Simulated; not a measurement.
Point defect: Cu interstitial in LiH

Computed with DFT PBE, scalar-relativistic, plane waves, PAW. Settings: 420 eV cutoff, 2×2×2 k-mesh, shifted by half a step, Gaussian smearing of 0.01 eV, collinear spin.

Host crystal, relaxed:

```cif
data_structure
_symmetry_space_group_name_H-M 'P 1'
_symmetry_Int_Tables_number 1
_cell_length_a 2.8334
_cell_length_b 2.8334
_cell_length_c 2.8334
_cell_angle_alpha 60.000
_cell_angle_beta 60.000
_cell_angle_gamma 60.000
_cell_volume 16.09
loop_
_atom_site_label
_atom_site_type_symbol
_atom_site_fract_x
_atom_site_fract_y
_atom_site_fract_z
_atom_site_occupancy
Li1 Li 0.00000 0.00000 0.00000 1
H1 H 0.50000 0.50000 0.50000 1
```

Supercell of 32 atoms, rows in host cell vectors: -3 1 1; 1 -3 1; 1 1 1. Atoms relax at the host's cell, keeping the symmetry that the supercell leaves at the site. The cell is small, so energies carry finite-size errors of tenths of an eV. The host's Kohn–Sham gap is 2.98 eV.

Starting moments were lost in some runs.

Defect: Cu interstitial, charge 0.

Command:

```bash
dft run input.yaml --threads 4 --pin off --max-ram 6144MiB --backend cpu --events-out ev --progress --plain --runs-dir out
```

The input:

```yaml
crystal:
  lattice:
    - [4.0071000521, -4.0071000521, -4.0071000521]
    - [-4.0071000521, 4.0071000521, -4.0071000521]
    - [4.0071000521, 4.0071000521, 4.0071000521]
  atoms:
    - { symbol: Li, position: [0.5, 0.25, 0.25] }
    - { symbol: Li, position: [0.5, 0.0, 0.5] }
    - { symbol: Li, position: [0.25, 0.5, 0.25] }
    - { symbol: Li, position: [0.5, 0.75, 0.75] }
    - { symbol: Li, position: [0.25, 0.25, 0.5] }
    - { symbol: Li, position: [0.5, 0.5, 0.0] }
    - { symbol: Li, position: [0.25, 0.0, 0.75] }
    - { symbol: Li, position: [0.0, 0.75, 0.25] }
    - { symbol: Li, position: [0.0, 0.5, 0.5] }
    - { symbol: Li, position: [0.25, 0.75, 0.0] }
    - { symbol: Li, position: [0.75, 1.0, 0.25] }
    - { symbol: Li, position: [0.0, 0.25, 0.75] }
    - { symbol: Li, position: [0.0, 0.0, 0.0] }
    - { symbol: Li, position: [0.75, 0.75, 0.5] }
    - { symbol: Li, position: [0.75, 0.5, 0.75] }
    - { symbol: Li, position: [0.75, 0.25, 0.0] }
    - { symbol: H, position: [0.75, 0.25, 0.5] }
    - { symbol: H, position: [0.75, 0.0, 0.75] }
    - { symbol: H, position: [0.5, 0.5, 0.5] }
    - { symbol: H, position: [0.75, 0.75, 0.0] }
    - { symbol: H, position: [0.5, 0.25, 0.75] }
    - { symbol: H, position: [0.75, 0.5, 0.25] }
    - { symbol: H, position: [0.5, 0.0, 0.0] }
    - { symbol: H, position: [0.25, 0.75, 0.5] }
    - { symbol: H, position: [0.25, 0.5, 0.75] }
    - { symbol: H, position: [0.5, 0.75, 0.25] }
    - { symbol: H, position: [0.0, 0.0, 0.5] }
    - { symbol: H, position: [0.25, 0.25, 0.0] }
    - { symbol: H, position: [0.25, 0.0, 0.25] }
    - { symbol: H, position: [0.0, 0.75, 0.75] }
    - { symbol: H, position: [0.0, 0.5, 0.0] }
    - { symbol: H, position: [0.0, 0.25, 0.25] }
    - { symbol: Cu, position: [0.0, 0.0, 0.25], spin: 2.0 }
  host:
    lattice:
      - [0.0, 2.003550026, 2.003550026]
      - [2.003550026, 0.0, 2.003550026]
      - [2.003550026, 2.003550026, 0.0]
    atoms:
      - { symbol: Li, position: [0.0, 0.0, 0.0] }
      - { symbol: H, position: [0.5, 0.5, 0.5] }
basis:
  ecutwfc: 420
  xc_grid: 2
kpoints:
  mp_grid: { grid: [2, 2, 2], shift: [0.5, 0.5, 0.5] }
hamiltonian:
  xc: pbe
scf:
  occupations: { method: gaussian, width: 0.01 }
output:
  forces: true
  stress: false
  eigenvalues: true
  populations: true
  charged_corrections:
    defect_position: [0.0, 0.0, 0.25]
    epsilon: [[14.9362, 0.0, 0.0], [0.0, 14.9362, 0.0], [0.0, 0.0, 14.9362]]
  write_density: true
  write_potential: true
  elf: true
  volumetric_format: npy
magnetization:
  spin_polarized: true
relax:
  adjacent_minimum: "off"
  f_tol: 0.025
  max_steps: 45
```

From the output:

```
Warning: RAYON_NUM_THREADS=4 ignored (pool sized by the plan → 4); use --threads N
Crystal: 33 atoms, lattice volume = 257.366 Å³
Basis set: ecut = 420 eV, 5017 PW (Γ), exchange–correlation on 96×96×96 points (8 copies of the dense FFT grid, shifted against one another)
Bands: 76, of which v1, the nominal top of the filled ones, is band 42 counted from 1 (41 counted from 0)
Symmetry: 24 space group operations
Space group: I-43m (ITA 217), of the structure as read, at distance tolerance 6.4e-5 Å
k-points: 2 of 8 (time reversal used)
relax step   1: F+E_penalty+E_count = -10159.95511787 eV  Δ(F+E_penalty+E_count) = +0.000e0 eV  max|allowed force component| = 3.137e0 eV/Å  Δτ_max = 0.0000 Å
relax step   2: F+E_penalty+E_count = -10161.72200218 eV  Δ(F+E_penalty+E_count) = -1.767e0 eV  max|allowed force component| = 2.161e0 eV/Å  Δτ_max = 0.0938 Å
relax step   3: F+E_penalty+E_count = -10163.76545623 eV  Δ(F+E_penalty+E_count) = -2.043e0 eV  max|allowed force component| = 8.248e-1 eV/Å  Δτ_max = 0.1948 Å
relax step   4: F+E_penalty+E_count = -10164.34933372 eV  Δ(F+E_penalty+E_count) = -5.839e-1 eV  max|allowed force component| = 2.162e-1 eV/Å  Δτ_max = 0.1591 Å
relax step   5: F+E_penalty+E_count = -10164.48683511 eV  Δ(F+E_penalty+E_count) = -1.375e-1 eV  max|allowed force component| = 2.712e-2 eV/Å  Δτ_max = 0.0700 Å
relax step   6: F+E_penalty+E_count = -10164.48847720 eV  Δ(F+E_penalty+E_count) = -1.642e-3 eV  max|allowed force component| = 7.741e-3 eV/Å  Δτ_max = 0.0066 Å
SCF converged after 7 iterations
Free energy (F): -10164.488477 eV
E sigma→0 (E₀):  -10164.487513 eV
Fermi energy:    4.960319 eV
```

The relaxation gained 4.53 eV in 6 steps. It took 14 s on 4 threads of Intel(R) Xeon(R) Platinum 8488C (Sapphire Rapids), on a shared host, peak memory 0.79 GiB.